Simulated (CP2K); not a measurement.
# MgO at PBE/SZV: moving one setting at a time

Which settings matter? One reference run, then one change at a time; some changes are unwise on purpose.

Method: PBE/SZV, atoms fixed, no spin polarisation, in CP2K 2026.2.

## (1) The starting structure

It takes space group P6_3/mmc (No. 194, hexagonal). Conventional cell: a = 3.484 Å, b = 3.484 Å, c = 4.185 Å, α = 90.00°, β = 90.00°, γ = 120.00°. Mg (site symmetry -6m2) has 5 O at 2.01 to 2.09 Å as nearest neighbours. Around O (site symmetry -6m2) lie 5 Mg at 2.01 to 2.09 Å.

Structure file:

```xyz
4
Lattice="3.4841 0.0000 0.0000 -1.7420 3.0173 0.0000 0.0000 0.0000 4.1853" Properties=species:S:1:pos:R:3 pbc="T T T"
Mg    1.7420    1.0058    3.1390
Mg    0.0000    2.0115    1.0463
O     1.7420    1.0058    1.0463
O     0.0000    2.0115    3.1390
```

The structure type (database structure) is imposed and need not be the compound's stable one.

## (2) The reference run

A small atomic basis brings errors of its own in gap and pressure, and the grid adds noise to the pressure.

The input, run.inp:

```
&GLOBAL
 PROJECT run
 RUN_TYPE ENERGY_FORCE
 PRINT_LEVEL LOW
&END GLOBAL
&FORCE_EVAL
 METHOD QS
 STRESS_TENSOR ANALYTICAL
 &DFT
  BASIS_SET_FILE_NAME BASIS_MOLOPT
  POTENTIAL_FILE_NAME GTH_POTENTIALS
  &QS
   EXTRAPOLATION USE_GUESS
  &END QS
  &MGRID
   CUTOFF 700
   REL_CUTOFF 50
  &END MGRID
  &XC
   &XC_FUNCTIONAL PBE
   &END XC_FUNCTIONAL
  &END XC
  &KPOINTS
   SCHEME MONKHORST-PACK 5 5 5
   SYMMETRY F
   FULL_GRID F
  &END KPOINTS
  &SCF
   ADDED_MOS 10
   EPS_SCF 1e-6
   MAX_SCF 80
   &DIAGONALIZATION
   &END DIAGONALIZATION
   &MIXING
    METHOD BROYDEN_MIXING
    ALPHA 0.3
   &END MIXING
   &SMEAR
    METHOD FERMI_DIRAC
    ELECTRONIC_TEMPERATURE [K] 232
   &END SMEAR
   &PRINT
    &ITERATION_INFO
    &END ITERATION_INFO
   &END PRINT
  &END SCF
  &PRINT
   &BAND_STRUCTURE
    FILE_NAME bands.bs
    ADDED_MOS 6
    &KPOINT_SET
     UNITS B_VECTOR
     SPECIAL_POINT 0.00000000 0.00000000 0.00000000
     NPOINTS 0
    &END KPOINT_SET
    &KPOINT_SET
     UNITS B_VECTOR
     SPECIAL_POINT 0.50000000 0.00000000 0.00000000
     NPOINTS 0
    &END KPOINT_SET
    &KPOINT_SET
     UNITS B_VECTOR
     SPECIAL_POINT 0.33333333 0.33333333 0.00000000
     NPOINTS 0
    &END KPOINT_SET
    &KPOINT_SET
     UNITS B_VECTOR
     SPECIAL_POINT 0.00000000 0.00000000 0.50000000
     NPOINTS 0
    &END KPOINT_SET
    &KPOINT_SET
     UNITS B_VECTOR
     SPECIAL_POINT 0.50000000 0.00000000 0.50000000
     NPOINTS 0
    &END KPOINT_SET
    &KPOINT_SET
     UNITS B_VECTOR
     SPECIAL_POINT 0.33333333 0.33333333 0.50000000
     NPOINTS 0
    &END KPOINT_SET
   &END BAND_STRUCTURE
  &END PRINT
 &END DFT
 &SUBSYS
  &CELL
   A 3.48407961 0.00000000 0.00000000
   B -1.74203981 3.01730145 0.00000000
   C -0.00000000 0.00000000 4.18531713
  &END CELL
  &COORD
   SCALED
   Mg 0.66666667 0.33333333 0.75000000
   Mg 0.33333333 0.66666667 0.25000000
   O 0.66666667 0.33333333 0.25000000
   O 0.33333333 0.66666667 0.75000000
  &END COORD
  &KIND Mg
   BASIS_SET SZV-MOLOPT-SR-GTH
   POTENTIAL GTH-PBE
  &END KIND
  &KIND O
   BASIS_SET SZV-MOLOPT-SR-GTH
   POTENTIAL GTH-PBE
  &END KIND
 &END SUBSYS
 &PRINT
  &STRESS_TENSOR
  &END STRESS_TENSOR
  &FORCES
  &END FORCES
 &END PRINT
&END FORCE_EVAL
```

On the command line:

```bash
> cp2k.psmp -i run.inp
```

The program printed, cut to the lines that bear on the results:

```text
[...]
 CP2K| version string:                                       CP2K version 2026.2
[...]
                             - Atoms:                                          4
[...]
                             - Spherical basis functions:                     18
[...]
 Number of electrons:                                                         32
[...]
     1 NoMix/Diag. 0.30E+00    0.4     1.92568418      -159.2130481306 -1.59E+02
[...]
    10 Broy./Diag. 0.30E+00    0.6     0.00000037      -158.4890483334 -6.78E-06
  *** SCF run converged in    10 steps ***
[...]
  Overlap energy of the core charge distribution:               0.00000000000000
  Self energy of the core charge distribution:               -375.74582457374703
  Core Hamiltonian energy:                                    114.05207358421340
  Hartree energy:                                             128.25404921960506
  Exchange-correlation energy:                                -25.04934656348684
  Electronic entropic energy:                                  -0.00000000000287
  Fermi energy:                                                 0.38593022303306
  Total energy:                                              -158.48904833341825
  Total energy (extrapolated to T->0):                       -158.48904833341683
[...]
 ENERGY| Total FORCE_EVAL ( QS ) energy [hartree]           -158.489049217078502
 FORCES| Atomic forces [hartree/bohr]
 FORCES|   Atom     x               y               z               |f|
 FORCES|      1  2.61413359E-04 -1.50927185E-04  1.84693382E-12   3.01854203E-04
 FORCES|      2 -2.61413359E-04  1.50927185E-04 -1.87252387E-12   3.01854203E-04
 FORCES|      3 -5.61640442E-06  3.24251375E-06 -4.82074319E-13   6.48520578E-06
 FORCES|      4  5.61640445E-06 -3.24251376E-06  4.68565541E-13   6.48520581E-06
 FORCES| Sum     2.84520861E-13 -2.31525140E-14 -3.90988244E-14
 FORCES| Total atomic force                                       2.88126495E-13
 STRESS| Analytical stress tensor [bar]
 STRESS|                        x                   y                   z
 STRESS|      x        1.31731374743E+05  -2.31277732355E+03  -7.57660889477E-06
 STRESS|      y       -2.31277732355E+03   1.29060808385E+05  -1.61071922658E-05
 STRESS|      z       -7.57660889477E-06  -1.61071922658E-05   2.15502260154E+05
 STRESS| 1/3 Trace                                             1.58764814427E+05
 STRESS| Determinant                                           3.66267830461E+15
[...]
```

It took 7.8 s on 2 threads of Arm Neoverse V1, shared host; peak memory 0.29 GiB.

Gap 0.76 eV; pressure 15.9 GPa.

## (3) Change: ALPHA = 0.6

run.inp: that of step 2 with these lines changed.

```diff
@@ -35,3 +35,3 @@
     METHOD BROYDEN_MIXING
-    ALPHA 0.3
+    ALPHA 0.6
    &END MIXING
```

On the command line:

```bash
> cp2k.psmp -i run.inp
```

The program printed, cut to the lines that bear on the results:

```text
[...]
 CP2K| version string:                                       CP2K version 2026.2
[...]
                             - Atoms:                                          4
[...]
                             - Spherical basis functions:                     18
[...]
 Number of electrons:                                                         32
[...]
     1 NoMix/Diag. 0.60E+00    0.4     1.92568418      -159.2130481306 -1.59E+02
[...]
     8 Broy./Diag. 0.60E+00    0.6     0.00000082      -158.4890435578 -4.45E-05
  *** SCF run converged in     8 steps ***
[...]
  Overlap energy of the core charge distribution:               0.00000000000000
  Self energy of the core charge distribution:               -375.74582457374703
  Core Hamiltonian energy:                                    114.05207740295459
  Hartree energy:                                             128.25405035802598
  Exchange-correlation energy:                                -25.04934674499458
  Electronic entropic energy:                                  -0.00000000000287
  Fermi energy:                                                 0.38593026323085
  Total energy:                                              -158.48904355776392
  Total energy (extrapolated to T->0):                       -158.48904355776250
[...]
 ENERGY| Total FORCE_EVAL ( QS ) energy [hartree]           -158.489049217078389
 FORCES| Atomic forces [hartree/bohr]
 FORCES|   Atom     x               y               z               |f|
 FORCES|      1  2.61412970E-04 -1.50926961E-04  1.89380838E-12   3.01853753E-04
 FORCES|      2 -2.61412970E-04  1.50926961E-04 -1.89262444E-12   3.01853753E-04
 FORCES|      3 -5.61641421E-06  3.24251939E-06 -4.84965060E-13   6.48521708E-06
 FORCES|      4  5.61641424E-06 -3.24251941E-06  4.74462575E-13   6.48521712E-06
 FORCES| Sum     2.43065090E-13  4.26332553E-14 -9.31854656E-15
 FORCES| Total atomic force                                       2.46951549E-13
[...]
```

Wall time 6.5 s (2 threads of Arm Neoverse V1, shared host); peak memory 0.29 GiB.

Against the reference run the gap moves by 0.00 eV and the energy by 0.0 meV/atom.

## (4) Change: ELECTRONIC_TEMPERATURE = 3000

run.inp: that of step 3 with these lines changed.

```diff
@@ -35,3 +35,3 @@
     METHOD BROYDEN_MIXING
-    ALPHA 0.6
+    ALPHA 0.3
    &END MIXING
@@ -39,3 +39,3 @@
     METHOD FERMI_DIRAC
-    ELECTRONIC_TEMPERATURE [K] 232
+    ELECTRONIC_TEMPERATURE [K] 3000
    &END SMEAR
```

On the command line:

```bash
> cp2k.psmp -i run.inp
```

The program printed, cut to the lines that bear on the results:

```text
[...]
 CP2K| version string:                                       CP2K version 2026.2
[...]
                             - Atoms:                                          4
[...]
                             - Spherical basis functions:                     18
[...]
 Number of electrons:                                                         32
[...]
     1 NoMix/Diag. 0.30E+00    0.4     1.92568411      -159.2130481306 -1.59E+02
[...]
    10 Broy./Diag. 0.30E+00    0.6     0.00000041      -158.4893117839 -1.51E-05
  *** SCF run converged in    10 steps ***
[...]
  Overlap energy of the core charge distribution:               0.00000000000000
  Self energy of the core charge distribution:               -375.74582457374703
  Core Hamiltonian energy:                                    114.04582946536235
  Hartree energy:                                             128.25890094601806
  Exchange-correlation energy:                                -25.04744778255601
  Electronic entropic energy:                                  -0.00076983846545
  Fermi energy:                                                 0.40537835561030
  Total energy:                                              -158.48931178392564
  Total energy (extrapolated to T->0):                       -158.48892686469293
[...]
 ENERGY| Total FORCE_EVAL ( QS ) energy [hartree]           -158.489313826656399
 FORCES| Atomic forces [hartree/bohr]
 FORCES|   Atom     x               y               z               |f|
 FORCES|      1  2.61448456E-04 -1.50947449E-04  1.84233649E-12   3.01894729E-04
 FORCES|      2 -2.61448456E-04  1.50947449E-04 -1.88146849E-12   3.01894729E-04
 FORCES|      3 -5.50058086E-06  3.17564296E-06 -4.86776062E-13   6.35146424E-06
 FORCES|      4  5.50058089E-06 -3.17564297E-06  4.84475563E-13   6.35146427E-06
 FORCES| Sum     2.39638631E-13  5.47344152E-14 -4.14324941E-14
 FORCES| Total atomic force                                       2.49277318E-13
[...]
```

Run time: 7.8 s. Hardware: 2 threads of Arm Neoverse V1, shared host; peak memory 0.29 GiB.

Against the reference run the gap moves by +0.01 eV and the energy by -1.8 meV/atom.

## (5) Change: EPS_SCF = 1e-4

run.inp: that of step 4 with these lines changed.

```diff
@@ -29,3 +29,3 @@
    ADDED_MOS 10
-   EPS_SCF 1e-6
+   EPS_SCF 1e-4
    MAX_SCF 80
@@ -39,3 +39,3 @@
     METHOD FERMI_DIRAC
-    ELECTRONIC_TEMPERATURE [K] 3000
+    ELECTRONIC_TEMPERATURE [K] 232
    &END SMEAR
```

On the command line:

```bash
> cp2k.psmp -i run.inp
```

The program printed, cut to the lines that bear on the results:

```text
[...]
 CP2K| version string:                                       CP2K version 2026.2
[...]
                             - Atoms:                                          4
[...]
                             - Spherical basis functions:                     18
[...]
 Number of electrons:                                                         32
[...]
     1 NoMix/Diag. 0.30E+00    0.4     1.92568418      -159.2130481306 -1.59E+02
[...]
     6 Broy./Diag. 0.30E+00    0.6     0.00008500      -158.4923289927 -1.73E-02
  *** SCF run converged in     6 steps ***
[...]
  Overlap energy of the core charge distribution:               0.00000000000000
  Self energy of the core charge distribution:               -375.74582457374703
  Core Hamiltonian energy:                                    114.05194048789777
  Hartree energy:                                             128.25112438393754
  Exchange-correlation energy:                                -25.04956929082204
  Electronic entropic energy:                                  -0.00000000000290
  Fermi energy:                                                 0.38572118066831
  Total energy:                                              -158.49232899273665
  Total energy (extrapolated to T->0):                       -158.49232899273520
[...]
 ENERGY| Total FORCE_EVAL ( QS ) energy [hartree]           -158.489049210232764
 FORCES| Atomic forces [hartree/bohr]
 FORCES|   Atom     x               y               z               |f|
 FORCES|      1  2.61458786E-04 -1.50953412E-04  1.87421343E-12   3.01906656E-04
 FORCES|      2 -2.61458785E-04  1.50953412E-04 -1.96675963E-12   3.01906656E-04
 FORCES|      3 -5.60954252E-06  3.23855201E-06 -4.72124858E-13   6.47728234E-06
 FORCES|      4  5.60954256E-06 -3.23855203E-06  4.75970390E-13   6.47728238E-06
 FORCES| Sum     2.40171164E-13  7.63521326E-14 -8.87006626E-14
 FORCES| Total atomic force                                       2.67169691E-13
[...]
```

Run time: 5.2 s. Hardware: 2 threads of Arm Neoverse V1, shared host; peak memory 0.29 GiB.

Against the reference run the gap moves by 0.00 eV and the energy by 0.0 meV/atom.

## (6) Change: EPS_SCF = 1e-9

run.inp: that of step 5 with these lines changed.

```diff
@@ -29,3 +29,3 @@
    ADDED_MOS 10
-   EPS_SCF 1e-4
+   EPS_SCF 1e-9
    MAX_SCF 80
```

On the command line:

```bash
> cp2k.psmp -i run.inp
```

The program printed, cut to the lines that bear on the results:

```text
[...]
 CP2K| version string:                                       CP2K version 2026.2
[...]
                             - Atoms:                                          4
[...]
                             - Spherical basis functions:                     18
[...]
 Number of electrons:                                                         32
[...]
     1 NoMix/Diag. 0.30E+00    0.4     1.92568418      -159.2130481306 -1.59E+02
[...]
    19 Broy./Diag. 0.30E+00    0.6     5.2800E-11      -158.4890492140 -1.13E-09
  *** SCF run converged in    19 steps ***
[...]
  Overlap energy of the core charge distribution:               0.00000000000000
  Self energy of the core charge distribution:               -375.74582457374703
  Core Hamiltonian energy:                                    114.05207408177957
  Hartree energy:                                             128.25404836828110
  Exchange-correlation energy:                                -25.04934709035414
  Electronic entropic energy:                                  -0.00000000000287
  Fermi energy:                                                 0.38593028597573
  Total energy:                                              -158.48904921404338
  Total energy (extrapolated to T->0):                       -158.48904921404196
[...]
 ENERGY| Total FORCE_EVAL ( QS ) energy [hartree]           -158.489049217078275
 FORCES| Atomic forces [hartree/bohr]
 FORCES|   Atom     x               y               z               |f|
 FORCES|      1  2.61412846E-04 -1.50926889E-04  1.88255616E-12   3.01853610E-04
 FORCES|      2 -2.61412846E-04  1.50926889E-04 -1.90331908E-12   3.01853610E-04
 FORCES|      3 -5.61642300E-06  3.24252447E-06 -4.75944950E-13   6.48522723E-06
 FORCES|      4  5.61642303E-06 -3.24252448E-06  4.76664461E-13   6.48522726E-06
 FORCES| Sum     2.58508411E-13  1.40464084E-14 -2.00434135E-14
 FORCES| Total atomic force                                       2.59664473E-13
[...]
```

Wall time 14 s (2 threads of Arm Neoverse V1, shared host); peak memory 0.29 GiB.

Against the reference run the gap moves by 0.00 eV and the energy by 0.0 meV/atom.

## (7) Change: XC_FUNCTIONAL = PADE

run.inp: that of step 6 with these lines changed.

```diff
@@ -19,3 +19,3 @@
   &XC
-   &XC_FUNCTIONAL PBE
+   &XC_FUNCTIONAL PADE
    &END XC_FUNCTIONAL
@@ -29,3 +29,3 @@
    ADDED_MOS 10
-   EPS_SCF 1e-9
+   EPS_SCF 1e-6
    MAX_SCF 80
```

On the command line:

```bash
> cp2k.psmp -i run.inp
```

The program printed, cut to the lines that bear on the results:

```text
[...]
 CP2K| version string:                                       CP2K version 2026.2
[...]
                             - Atoms:                                          4
[...]
                             - Spherical basis functions:                     18
[...]
 Number of electrons:                                                         32
[...]
     1 NoMix/Diag. 0.30E+00    0.4     1.89326962      -158.6409246013 -1.59E+02
[...]
    10 Broy./Diag. 0.30E+00    0.6     0.00000005      -157.8611173340 -6.00E-06
  *** SCF run converged in    10 steps ***
[...]
  Overlap energy of the core charge distribution:               0.00000000000000
  Self energy of the core charge distribution:               -375.74582457374703
  Core Hamiltonian energy:                                    113.89968226261664
  Hartree energy:                                             128.36844240830391
  Exchange-correlation energy:                                -24.38341742832511
  Electronic entropic energy:                                  -0.00000000281352
  Fermi energy:                                                 0.37685148774138
  Total energy:                                              -157.86111733396510
  Total energy (extrapolated to T->0):                       -157.86111733255834
[...]
 ENERGY| Total FORCE_EVAL ( QS ) energy [hartree]           -157.861118139028747
 FORCES| Atomic forces [hartree/bohr]
 FORCES|   Atom     x               y               z               |f|
 FORCES|      1 -3.44388508E-08  1.97769176E-08  1.86175780E-12   3.97134854E-08
 FORCES|      2  3.44390722E-08 -1.97768604E-08 -1.93183395E-12   3.97136488E-08
 FORCES|      3 -1.17850279E-08  6.69181755E-09 -3.55125994E-13   1.35523911E-08
 FORCES|      4  1.17850563E-08 -6.69182512E-09  3.68311189E-13   1.35524196E-08
 FORCES| Sum     2.49772762E-13  4.96693283E-14 -5.68909621E-14
 FORCES| Total atomic force                                       2.60940715E-13
[...]
```

It took 7.2 s on 2 threads of Arm Neoverse V1, shared host; peak memory 0.28 GiB.

Totals of another method or basis aren't compared here.

## (8) Change: REL_CUTOFF = 10

run.inp: that of step 7 with these lines changed.

```diff
@@ -16,6 +16,6 @@
    CUTOFF 700
-   REL_CUTOFF 50
+   REL_CUTOFF 10
   &END MGRID
   &XC
-   &XC_FUNCTIONAL PADE
+   &XC_FUNCTIONAL PBE
    &END XC_FUNCTIONAL
```

On the command line:

```bash
> cp2k.psmp -i run.inp
```

The program printed, cut to the lines that bear on the results:

```text
[...]
 CP2K| version string:                                       CP2K version 2026.2
[...]
                             - Atoms:                                          4
[...]
                             - Spherical basis functions:                     18
[...]
 Number of electrons:                                                         32
[...]
     1 NoMix/Diag. 0.30E+00    0.4     1.92791003      -159.2582203261 -1.59E+02
[...]
    11 Broy./Diag. 0.30E+00    0.5     0.00000048      -158.5370829284  4.05E-06
  *** SCF run converged in    11 steps ***
[...]
  Overlap energy of the core charge distribution:               0.00000000000000
  Self energy of the core charge distribution:               -375.74582457374703
  Core Hamiltonian energy:                                    114.04732920863842
  Hartree energy:                                             128.24133939219095
  Exchange-correlation energy:                                -25.07992695545251
  Electronic entropic energy:                                  -0.00000000000332
  Fermi energy:                                                 0.38604933482861
  Total energy:                                              -158.53708292837351
  Total energy (extrapolated to T->0):                       -158.53708292837186
[...]
 ENERGY| Total FORCE_EVAL ( QS ) energy [hartree]           -158.537083781154990
 FORCES| Atomic forces [hartree/bohr]
 FORCES|   Atom     x               y               z               |f|
 FORCES|      1  4.79882358E-02 -2.76299579E-02  2.24955599E-01   2.31670686E-01
 FORCES|      2 -4.79882358E-02  2.76299579E-02 -2.24955599E-01   2.31670686E-01
 FORCES|      3  2.59094671E-03 -1.50491981E-03 -2.65691512E-02   2.67375688E-02
 FORCES|      4 -2.59094671E-03  1.50491981E-03  2.65691512E-02   2.67375688E-02
 FORCES| Sum     2.60442709E-13  1.34007389E-16 -7.15885684E-14
 FORCES| Total atomic force                                       2.70102473E-13
[...]
```

Wall time 6.7 s (2 threads of Arm Neoverse V1, shared host); peak memory 0.29 GiB.

Against the reference run the gap moves by -0.01 eV and the energy by -326.8 meV/atom. The forces reach 11.6 eV/Å, against 0.01 before, so the run is unsound even where the gap looks unmoved.

## (9) Results

| change | ends | gap (eV) | energy (meV/atom) | pressure (GPa) | time |
| --- | --- | --- | --- | --- | --- |
| none | converged | 0.76 | 0 | 15.9 | 7.8 s |
| ALPHA = 0.6 | converged | 0.00 | 0.0 | 0.0 | 6.5 s |
| ELECTRONIC_TEMPERATURE = 3000 | converged | +0.01 | -1.8 | +0.3 | 7.8 s |
| EPS_SCF = 1e-4 | converged | 0.00 | 0.0 | 0.0 | 5.2 s |
| EPS_SCF = 1e-9 | converged | 0.00 | 0.0 | 0.0 | 14 s |
| XC_FUNCTIONAL = PADE | converged | -0.29 | – | -5.0 | 7.2 s |
| REL_CUTOFF = 10 | converged | -0.01 | -326.8 | +4.8 | 6.7 s |

The first row holds values, the others changes from it. Keys are the program's: temperature in eV (tblite) or K (CP2K), cutoffs in Ry, CUTOFP in Å. Among the numerical settings, REL_CUTOFF = 10 moves the energy most (-326.8 meV/atom). The changed runs test settings; they are no properties of the crystal.
